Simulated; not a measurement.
# BW2 (I4/mcm): reference runs, part 2 of 2

Earlier steps stand in the parts before.

## 4. Single point, PBEsol (atoms moved at random, drawn with an rms of 0.05 Å)

Input file input.yaml:

```yaml
crystal:
  lattice:
    - [-2.784, 2.784, 2.372]
    - [2.784, -2.784, 2.372]
    - [2.784, 2.784, -2.372]
  atoms:
    - { symbol: W, position: [0.832191, 0.652353, 0.496903] }
    - { symbol: W, position: [0.328331, 0.836901, 0.171197] }
    - { symbol: W, position: [0.169998, 0.332535, 0.49698] }
    - { symbol: W, position: [0.679199, 0.178153, 0.837176] }
    - { symbol: B, position: [0.747432, 0.744903, -0.006186] }
    - { symbol: B, position: [0.260537, 0.251556, -0.002395] }
kpoints:
  mp_grid: { grid: [7, 7, 7] }
scf:
  occupations: { method: fermi_dirac, width: 0.05 }
hamiltonian:
  xc: pbesol
  pseudopotentials: { kind: all_electron, lapw: { basis_error: 0.001 } }
output:
  forces: true
  stress: true
  eigenvalues: true
  populations: true
```

Potentials or basis: all-electron LAPW, scalar-relativistic.

Run with:

```bash
$ dft run input.yaml --threads 4 --pin off --max-ram 12288MiB --backend cpu --events-out ev --progress --plain --runs-dir out
```

The log of the run:

```text
Warning: RAYON_NUM_THREADS=4 ignored (pool sized by the plan → 4); use --threads N
W: projections on atomic orbitals take those of the free atom 1s2 2s2 2p6 3s2 3p6 3d10 4s2 4p6 4d10 4f14 5s2 5p6 5d4 6s2, of charge +0.00 (hamiltonian.pseudopotentials.projection_atoms)
B: projections on atomic orbitals take those of the free atom 1s2 2s2 2p1, of charge +0.00 (hamiltonian.pseudopotentials.projection_atoms)
LAPW: plane waves up to 9.342 Å⁻¹, error target 1.0e-3 eV per atom; small_component_spin mean_spin; B in spheres of 1.055 Å, 5 of its electrons in bands, Dirac shells []; W in spheres of 1.295 Å, 44 of its electrons in bands, Dirac shells [] (how accurate: hamiltonian.pseudopotentials.lapw.basis_error, Limitations)
Engine: dft, aarch64-unknown-linux-gnu
Pseudopotentials: kind: all_electron
Pseudopotential: W, LAPW, valence charge 44, lapw/all_electron/scalar/gaussian/W, Koelling and Harmon's equation, gaussian nucleus
Pseudopotential: B, LAPW, valence charge 5, lapw/all_electron/scalar/gaussian/B, Koelling and Harmon's equation, gaussian nucleus
Functional definition: PBEsol
  exchange = pbesol_x
  correlation = pbesol_c
Crystal: 6 atoms, lattice volume = 73.538 Å³
Basis set: ecut = 332.52759832014596 eV, 1011 PW (Γ), exchange–correlation at level 2
Bands: 112, of which v1, the nominal top of the filled ones, is band 93 counted from 1 (92 counted from 0)
Symmetry: 1 space group operations
Space group: P1 (ITA 1), of the structure as read, at distance tolerance 4.2e-5 Å
k-points: 172 of 343 (time reversal used)
Non-local potential: W, projectors of the file, none
Non-local potential: B, projectors of the file, none
[... 36 lines left out ...]
  Basis errors (estimates in eV, not in F): energy 2.1e-4 per atom: plane waves 1.8e-4 (9.0e-5 summed), levels above the bands 5.7e-104, relativity 4.0e-8, radial functions 3.7e-5, core shells 1.5e-7; eigenvalues (radial functions only) 9.4e-7; not estimated: angular momenta, meshes, grids; target (lapw.basis_error) 1.0e-3; muffin-tin radii B 1.055 Å, W 1.295 Å
--- Forces (eV/Å), atoms counted from 1 ---
  atom   1  W      1.25129503    -0.88697983     0.87321563
  atom   2  W     -1.28291582    -0.02612510     0.51240594
  atom   3  W     -0.56255999     0.60571056    -0.28865372
  atom   4  W     -0.02965966     0.54834186    -0.97338971
  atom   5  B      0.47308165     0.00596279    -0.08669955
  atom   6  B      0.15078571    -0.24694681    -0.03687948
  max |Σ_I F_I| component: 3.65e-5 eV/Å
--- Stress (GPa, compression-positive) ---
       -3.087012      -0.432098       0.089145
       -0.432098      -2.590525       0.941943
        0.089145       0.941943      -2.864348
  P = ⅓ Tr σ = -2.8473 GPa (-28.473 kbar)
--- Band table (eV; the first three rows and the last of 172) ---
  k-point 0: bands = ["-390.2970", "-390.2933", "-390.2793", "-390.2765", "-390.2722", "-390.2710", "-390.2626", "-390.2593", "-390.2590", "-390.2584", "-390.2375", "-390.2355", "-205.5939", "-205.5907", "-205.5739", "-205.5710", "-205.5702", "-205.5698", "-205.5676", "-205.5645", "-205.5537", "-205.5505", "-205.5477", "-205.5475", "-205.5452", "-205.5438", "-205.5436", "-205.5406", "-205.5328", "-205.5324", "-205.5190", "-205.5153", "-145.6088", "-145.6080", "-46.7720", "-46.6846", "-46.6056", "-46.6043", "-11.4591", "-11.3127", "-11.2772", "-11.2627", "-11.2372", "-11.1732", "-11.1098", "-10.8440", "-10.8335", "-10.4879", "-10.3911", "-10.3708", "-0.9614", "-0.9588", "-0.9579", "-0.9543", "-0.9487", "-0.9453", "-0.9400", "-0.9369", "-0.9354", "-0.9332", "-0.9325", "-0.9312", "-0.9304", "-0.9260", "-0.9248", "-0.9246", "-0.9216", "-0.9149", "-0.9130", "-0.9075", "-0.9065", "-0.9050", "-0.9009", "-0.8937", "-0.8665", "-0.8655", "-0.8620", "-0.8601", "15.0622", "19.1297", "21.4191", "22.4556", "22.5297", "22.6975", "22.9957", "23.7229", "23.7868", "23.9196", "23.9623", "24.5348", "25.9412", "26.5481", "27.1507", "27.9028", "28.0532", "28.9329", "29.6361", "29.7356", "30.7336", "32.9902", "33.0870", "33.1606", "33.2965", "33.3581", "33.5239", "33.5879", "34.5338", "34.6996", "36.0154", "36.1576", "36.4813", "39.0511"]
  k-point 1: bands = ["-390.2970", "-390.2933", "-390.2793", "-390.2765", "-390.2722", "-390.2710", "-390.2626", "-390.2593", "-390.2590", "-390.2584", "-390.2375", "-390.2355", "-205.5939", "-205.5907", "-205.5739", "-205.5710", "-205.5702", "-205.5698", "-205.5676", "-205.5645", "-205.5537", "-205.5505", "-205.5477", "-205.5475", "-205.5452", "-205.5438", "-205.5436", "-205.5406", "-205.5328", "-205.5324", "-205.5190", "-205.5153", "-145.6088", "-145.6080", "-46.7658", "-46.6852", "-46.6114", "-46.6042", "-11.4511", "-11.3460", "-11.3233", "-11.2603", "-11.2392", "-11.0918", "-11.0732", "-10.8604", "-10.8045", "-10.4993", "-10.4395", "-10.3746", "-0.9619", "-0.9590", "-0.9583", "-0.9539", "-0.9490", "-0.9455", "-0.9401", "-0.9368", "-0.9352", "-0.9341", "-0.9327", "-0.9317", "-0.9299", "-0.9261", "-0.9242", "-0.9235", "-0.9216", "-0.9153", "-0.9123", "-0.9075", "-0.9066", "-0.9038", "-0.8986", "-0.8933", "-0.8684", "-0.8655", "-0.8634", "-0.8600", "15.3082", "19.2772", "20.9218", "21.9728", "22.9767", "23.0686", "23.1153", "23.2961", "23.7251", "23.7652", "24.0305", "24.4803", "26.0908", "26.5640", "27.1517", "27.5201", "27.5978", "29.3613", "29.6450", "30.2885", "30.8581", "32.3515", "32.6287", "32.7111", "32.8770", "33.3198", "33.6372", "34.2644", "34.4126", "34.8591", "36.3509", "36.5430", "37.3547", "39.2052"]
  k-point 2: bands = ["-390.2970", "-390.2933", "-390.2793", "-390.2765", "-390.2722", "-390.2710", "-390.2626", "-390.2593", "-390.2590", "-390.2584", "-390.2375", "-390.2355", "-205.5939", "-205.5907", "-205.5739", "-205.5710", "-205.5702", "-205.5698", "-205.5676", "-205.5645", "-205.5537", "-205.5505", "-205.5477", "-205.5475", "-205.5452", "-205.5438", "-205.5436", "-205.5406", "-205.5328", "-205.5324", "-205.5190", "-205.5153", "-145.6088", "-145.6080", "-46.7503", "-46.6852", "-46.6272", "-46.6043", "-11.4335", "-11.3705", "-11.3557", "-11.2593", "-11.2215", "-11.0385", "-11.0009", "-10.9153", "-10.7231", "-10.5636", "-10.5063", "-10.3835", "-0.9629", "-0.9595", "-0.9590", "-0.9532", "-0.9495", "-0.9458", "-0.9404", "-0.9377", "-0.9351", "-0.9342", "-0.9334", "-0.9323", "-0.9289", "-0.9267", "-0.9243", "-0.9223", "-0.9212", "-0.9155", "-0.9117", "-0.9071", "-0.9034", "-0.8998", "-0.8952", "-0.8926", "-0.8733", "-0.8675", "-0.8655", "-0.8600", "15.9702", "19.6792", "20.2110", "21.4393", "22.1790", "23.1058", "23.2790", "23.3000", "23.6159", "23.8909", "24.2653", "24.4682", "26.3880", "26.7548", "26.9971", "27.0094", "27.2272", "29.5933", "29.8564", "30.9928", "31.1245", "31.3320", "32.0447", "32.1061", "32.5214", "32.8748", "33.8407", "34.5008", "34.9218", "35.3834", "36.9620", "37.2733", "38.3779", "38.5039"]
  k-point 171: bands = ["-390.2970", "-390.2933", "-390.2793", "-390.2765", "-390.2722", "-390.2710", "-390.2626", "-390.2593", "-390.2590", "-390.2584", "-390.2375", "-390.2355", "-205.5939", "-205.5907", "-205.5739", "-205.5710", "-205.5702", "-205.5698", "-205.5676", "-205.5645", "-205.5537", "-205.5505", "-205.5477", "-205.5475", "-205.5452", "-205.5438", "-205.5436", "-205.5406", "-205.5328", "-205.5324", "-205.5190", "-205.5153", "-145.6088", "-145.6080", "-46.7329", "-46.6796", "-46.6365", "-46.6183", "-11.4843", "-11.4388", "-11.3599", "-11.1252", "-11.0805", "-11.0542", "-11.0131", "-10.9036", "-10.7379", "-10.6953", "-10.4676", "-10.4142", "-0.9622", "-0.9608", "-0.9579", "-0.9545", "-0.9506", "-0.9467", "-0.9431", "-0.9417", "-0.9352", "-0.9338", "-0.9316", "-0.9303", "-0.9284", "-0.9260", "-0.9244", "-0.9209", "-0.9147", "-0.9111", "-0.9080", "-0.9060", "-0.9037", "-0.8997", "-0.8959", "-0.8923", "-0.8741", "-0.8704", "-0.8678", "-0.8653", "16.4679", "18.7915", "20.3476", "21.9158", "22.1893", "23.0741", "23.2463", "23.4457", "23.5123", "24.0124", "24.1388", "24.7526", "25.4084", "26.2206", "26.5362", "27.9936", "28.5412", "29.4789", "29.8939", "30.1160", "30.6440", "30.7264", "31.4236", "32.0235", "32.2926", "33.3850", "33.7460", "34.5334", "34.8413", "35.3532", "36.8626", "37.0637", "37.3805", "38.8637"]
--- Löwdin populations: 6 sites ---
  site symbol       q [e]
     0      W     73.5644
     1      W     73.5655
     2      W     73.5668
     3      W     73.5650
     4      B      5.7014
     5      B      5.7024
  spilling = 0.001093 (of n_electrons = 306.000000)
```

populations.tsv:

```text
# site	symbol	l	j	q
# orbitals = lowdin
# n_electrons = 306.000000
# spilling = 0.001093
# projection_atom_W: 1s2 2s2 2p6 3s2 3p6 3d10 4s2 4p6 4d10 4f14 5s2 5p6 5d4 6s2
# projection_atom_B: 1s2 2s2 2p1
0	W	0_1S	-	1.999999
0	W	0_2S	-	1.999974
0	W	0_3S	-	1.999679
0	W	0_4S	-	1.996694
0	W	0_5S	-	1.949718
0	W	0_6S	-	0.678673
0	W	1_2P	-	6.000000
0	W	1_3P	-	5.999998
0	W	1_4P	-	5.999910
0	W	1_5P	-	5.988845
0	W	2_3D	-	9.999999
0	W	2_4D	-	9.999938
0	W	2_5D	-	4.951766
0	W	3_4F	-	13.999207
1	W	0_1S	-	1.999999
1	W	0_2S	-	1.999974
1	W	0_3S	-	1.999681
1	W	0_4S	-	1.996719
1	W	0_5S	-	1.950067
1	W	0_6S	-	0.677945
1	W	1_2P	-	6.000000
1	W	1_3P	-	5.999998
1	W	1_4P	-	5.999910
1	W	1_5P	-	5.988930
1	W	2_3D	-	9.999999
1	W	2_4D	-	9.999938
1	W	2_5D	-	4.953131
1	W	3_4F	-	13.999210
2	W	0_1S	-	1.999999
2	W	0_2S	-	1.999974
2	W	0_3S	-	1.999678
2	W	0_4S	-	1.996684
2	W	0_5S	-	1.949588
2	W	0_6S	-	0.673536
2	W	1_2P	-	6.000000
2	W	1_3P	-	5.999998
2	W	1_4P	-	5.999909
2	W	1_5P	-	5.988753
2	W	2_3D	-	9.999999
2	W	2_4D	-	9.999937
2	W	2_5D	-	4.959586
2	W	3_4F	-	13.999193
3	W	0_1S	-	1.999999
3	W	0_2S	-	1.999974
3	W	0_3S	-	1.999675
3	W	0_4S	-	1.996651
3	W	0_5S	-	1.949104
3	W	0_6S	-	0.671355
3	W	1_2P	-	6.000000
3	W	1_3P	-	5.999998
3	W	1_4P	-	5.999907
3	W	1_5P	-	5.988525
3	W	2_3D	-	9.999999
3	W	2_4D	-	9.999936
3	W	2_5D	-	4.960664
3	W	3_4F	-	13.999181
4	B	0_1S	-	1.993308
4	B	0_2S	-	0.992713
4	B	1_2P	-	2.715410
5	B	0_1S	-	1.993320
5	B	0_2S	-	0.992833
5	B	1_2P	-	2.716241
```

Wall time 7 min (4 threads of Arm Neoverse V1, shared host); peak memory 3 GiB.

Results:

```yaml
Free_energy: -1757643.5002 eV
Pressure: -2.8 GPa
Largest_force: 1.765 eV/Å
Band_gap_on_the_k_mesh: none (metal or under the smearing width)
Loewdin_charges: W +0.44, +0.43; B -0.70 e
```

Forces on the atoms (eV/Å):
```
W    1.251 -0.887  0.873
W   -1.283 -0.026  0.512
W   -0.563  0.606 -0.289
W   -0.030  0.548 -0.973
B    0.473  0.006 -0.087
B    0.151 -0.247 -0.037
```

Stress tensor (GPa, compression positive):
```
-3.09 -0.43  0.09
-0.43 -2.59  0.94
 0.09  0.94 -2.86
```

Levels at points of the mesh, in eV from the Fermi level:
```csv
k point,band 91,band 92,band 93,band 94,band 95,band 96
"(0.00, 0.00, 0.00)",-1.33,-0.72,-0.12,0.63,0.78,1.66
```

Caveat: the atomic charges don't sum to the cell's charge. The run has no spin-orbit coupling, so splittings on W are missing.

## 5. Summary

```csv
task,cell,cutoff (eV),gap on the mesh (eV),pressure (GPa),largest force (eV/Å)
single point,as given,308,none,-3.4,0.11
equation of state,as given,-,-,-,-
single point,"atoms moved at random, drawn with an rms of 0.05 Å",333,none,-2.8,1.76
```

Alike in all rows: level PBEsol; potentials or basis all-electron LAPW, scalar-relativistic; no spin polarisation; k mesh 7 × 7 × 7; smearing fermi-dirac 0.05 eV; basis error allowed 0.001 eV/atom.

Compare energies only between runs with the same functional and basis.
